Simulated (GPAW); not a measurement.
CrB2:

```
Cr B
1.0
     2.97000    0.00000    0.00000
    -1.48500    2.57210    0.00000
     0.00000    0.00000    3.07000
Cr B
1 2
Direct
  0.00000 0.00000 0.00000
  0.66667 0.33333 0.50000
  0.33333 0.66667 0.50000
```

Base run:

| Item | Value |
| --- | --- |
| Program | GPAW 26.7.0 |
| Functional | PBEsol |
| Potentials or basis | PAW data sets generated in the run's folder for this functional |
| Cutoff | 800 eV |
| Basis | pw |
| k mesh | 8 × 8 × 6 |
| Occupations | fermi-dirac, width 0.05 eV |
| Spin | collinear spin, ferromagnetic start |
| Starting moments | [3.0, 0.0, 0.0] μB |

Its results: pressure -10.1 GPa; net moment 1.14 μB per cell; site moments Cr +1.11; B -0.01 μB.

Q: The run is repeated on the same cell with these changes: hubbard terms from none to Cr d U = 3 eV. What comes out?

A: Pressure 11.0 GPa; net moment 2.47 μB per cell; site moments Cr +2.61; B -0.05 μB.

Caveats: a cell with one magnetic atom can't hold antiferromagnetic order, which such compounds often take; the U is typed as a test and isn't derived for this compound (some runs).

Not every run made on this cell is shown here.

Wall time of the runs with 3 atoms in the input: PBEsol+U band structure, 54 s; PBEsol band structure, 64 s. They ran on one thread of Arm Neoverse V2. This isn't a like-for-like benchmark. The hosts were shared with other jobs.
